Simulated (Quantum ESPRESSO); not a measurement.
A run of Quantum ESPRESSO 7.5:

The input pw.in:

```
&CONTROL
  calculation = 'vc-relax'
  prefix = 'pwscf'
  outdir = './tmp'
  pseudo_dir = './pseudo'
  tprnfor = .true.
  tstress = .true.
  disk_io = 'low'
  nstep = 40
  forc_conv_thr = 0.0004
  etot_conv_thr = 1d-05
/
&SYSTEM
  ibrav = 0
  nat = 2
  ntyp = 2
  ecutwfc = 84
  nbnd = 23
  occupations = 'smearing'
  smearing = 'fd'
  degauss = 0.00367493
/
&ELECTRONS
  conv_thr = 4d-10
  electron_maxstep = 120
  mixing_beta = 0.5
/
&IONS
  ion_dynamics = 'bfgs'
/
&CELL
  cell_dynamics = 'bfgs'
  press = 0
  press_conv_thr = 0.3
/
ATOMIC_SPECIES
Au   196.9666 Au.upf
Ti    47.8670 Ti.upf
CELL_PARAMETERS angstrom
   3.2540000000    0.0000000000    0.0000000000
   0.0000000000    3.2540000000    0.0000000000
   0.0000000000    0.0000000000    3.2540000000
ATOMIC_POSITIONS angstrom
Au     0.0000000000    0.0000000000    0.0000000000
Ti     1.6270000000    1.6270000000    1.6270000000
K_POINTS automatic
8 8 8 0 0 0
```

Potentials or basis: PseudoDojo 0.4.1 SR PBEsol standard.

The run is started by

```sh
$ OMP_NUM_THREADS=1 mpirun -n 2 pw.x -nk 2 -in pw.in > pw.out
```

Hardware: 2 MPI ranks on Intel(R) Xeon(R) Processor @ 2.50GHz (Skylake/Cascade Lake), with other jobs on the host.

Estimate the wall time of this run.

Wall time 2.1 min on 2 MPI ranks on Intel(R) Xeon(R) Processor @ 2.50GHz (Skylake/Cascade Lake), on a shared host, peak memory 0.18 GiB a rank. Counts: scf iterations 43, k pools 2, bands 23, ion steps 4, k points 35, g dense 24111.
